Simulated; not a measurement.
The system is MnAu4.

```
Au Mn
1.0
    -3.26528    3.26528    2.00106
     3.26528   -3.26528    2.00106
     3.26528    3.26528   -2.00106
Au Mn
4 1
Direct
  0.60154 0.20461 0.80616
  0.79539 0.60154 0.39693
  0.20461 0.39846 0.60307
  0.39846 0.79539 0.19384
  0.00000 0.00000 0.00000
```

The cell is a database's computed one.

| Property | Result |
| --- | --- |
| Program | unnamed code |
| Task | relaxation of cell and atoms |
| Functional | RPBE |
| Potentials or basis | built-in PAW |
| Cutoff | 420 eV (not typed: the program's choice for these potentials) |
| k mesh | 8 × 8 × 8 |
| Occupations | fermi-dirac, width 0.05 eV |
| Spin | collinear spin, ferromagnetic start |
| Starting moments | [0.0, 0.0, 0.0, 0.0, 4.0] μB |

At the start: volume 17.07 Å³/atom.

Q: How do energy, volume and symmetry change on relaxing?

A: It ends after 5 steps and the volume is 17.88 Å³/atom (+4.7 %); space group I4/m (No. 87, to 0.05 Å); moment 4.25 μB per cell.

The path:
```tsv
step	energy change (eV)	largest force (eV/Å)	volume (Å³)
1	0.0000	0.0177	85.34
2	-0.0676	0.0329	90.08
3	-0.0700	0.0122	89.45
4	-0.0701	0.0072	89.38
5	-0.0717	0.0072	89.38
```

Final structure:
```xyz
5
Lattice="-3.3165 3.3165 2.0314 3.3165 -3.3165 2.0314 3.3165 3.3165 -2.0314" Properties=species:S:1:pos:R:3 pbc="T T T"
Au    1.3607    3.9885    0.0000
Au    0.6720    1.9559    2.0314
Au    2.6446    1.3607    0.0000
Au    1.9559   -0.6720    2.0314
Mn    0.0000    0.0000    0.0000
```

Caveat: the plane-wave basis is chosen anew once the cell has moved, so the energies of steps on either side of that aren't comparable; the PAW data sets come from PBE, with cores solved anew for the run's functional, which leaves a small shift of forces and pressure.

Run time: the RPBE cell relaxation behind this (5 atoms in its input) took 2.8 min of wall time on 2 threads of Intel Xeon Platinum 8259CL (Skylake/Cascade Lake), with a peak memory of 0.88 GiB. Command: `dft run input.yaml --threads 2 --pin off --max-ram 5632MiB --backend cpu --events-out ev --progress --plain --runs-dir out`. The host was shared, and the program was a development build.
